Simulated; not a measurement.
**GdMg: single point with PBE**

The system is GdMg.

```
Gd Mg
1.0
     3.82400    0.00000    0.00000
     0.00000    3.82400    0.00000
     0.00000    0.00000    3.82400
Gd Mg
1 1
Direct
  0.00000 0.00000 0.00000
  0.50000 0.50000 0.50000
```

```json
{
  "Program": "unnamed code",
  "Task": "single point",
  "Functional": "PBE",
  "Potentials or basis": "built-in PAW",
  "Cutoff": "420 eV (not typed: the program's choice for these potentials)",
  "k mesh": "7 × 7 × 7",
  "Occupations": "fermi-dirac, width 0.05 eV",
  "Spin": "collinear spin, ferromagnetic start",
  "Starting moments": "[7.0, 0.0] μB"
}
```

| Quantity | Value |
| --- | --- |
| Pressure | 0.3 GPa |
| Band gap on the k mesh | none (metal or under the smearing width) |
| Net moment | 7.54 μB per cell |
| Absolute moment | 7.55 μB per cell |
| Site moments | Gd +7.18; Mg +0.03 μB |

Levels at points of the mesh, in eV from the Fermi level:
Spin up:
| k point | band 15 | band 16 | band 17 | band 18 | band 19 | band 20 | band 21 | band 22 |
| --- | --- | --- | --- | --- | --- | --- | --- | --- |
| (0.00, 0.00, 0.00) | -4.71 | -4.70 | -0.72 | -0.72 | 3.39 | 3.39 | 3.39 | 4.71 |
Spin down:
| k point | band 7 | band 8 | band 9 | band 10 | band 11 | band 12 | band 13 | band 14 |
| --- | --- | --- | --- | --- | --- | --- | --- | --- |
| (0.00, 0.00, 0.00) | -20.24 | -20.24 | -5.35 | 0.25 | 0.25 | 0.45 | 0.45 | 0.45 |

Wall time 2.4 s on 2 threads of Arm Neoverse V2, with other jobs on the host, peak memory 0.35 GiB.

Caveat: spin-orbit coupling is left out, which moves the levels of the heavy elements; without U or exact exchange the f levels are misplaced, which can shift volumes. The state reached can hang on the start; a lower one may exist.
